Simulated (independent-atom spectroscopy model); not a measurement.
# SrLi₂Ta₂O₇: X-ray fluorescence

Material: SrLi₂Ta₂O₇, density 6.73 g/cm³ (from a cell in the Crystallography Open Database). Simulated primary fluorescence of a thick homogeneous sample (Sherman equation, xraylib cascade cross sections); no secondary enhancement or detector response. Only a fixed set of main lines is modelled (Kα, Kβ; from Sc Lℓ, Lη, Lα, Lβ1-4,6,15, Lγ1-3; from Gd Mα and Mβ, which are rough), and Siegbahn partners within 80 eV are merged at their weighted mean. Lines under 1 keV or 0.3 % are left out.

Conditions: 59.54 keV photons, incidence 45°, take-off 45° from the surface.

```
energy (keV)  assignment  relative intensity  depth (μm)
       1.709    Ta Mα1,2                 1.2        0.94
       7.173       Ta Lℓ                 1.8         6.4
       8.140    Ta Lα1,2                52.2         8.7
       8.428       Ta Lη                 1.0         9.5
       9.213      Ta Lβ4                17.2          12
       9.316      Ta Lβ6                0.80          12
       9.343      Ta Lβ1                49.1          12
       9.488      Ta Lβ3                23.5          13
       9.651   Ta Lβ2,15                14.0          13
      10.895      Ta Lγ1                 5.9         8.0
      11.251    Ta Lγ2,3                 5.4         6.5
      14.142    Sr Kα1,2               100.0          10
      15.832    Sr Kβ1,3                20.9          13
      16.085      Sr Kβ2                 2.8          14
```

The depth is the 1/e sampling depth of each line in this geometry.

Task: How do the shares of the listed intensity compare with the atomic fractions?

Result: Ta: 58.2 % of the intensity, 16.7 % of the atoms; Sr: 41.8 % of the intensity, 8.3 % of the atoms. Excitation, fluorescence yield and absorption in the matrix differ from line to line. No peak is listed for Li, O (not excited, outside the range or under the cut).
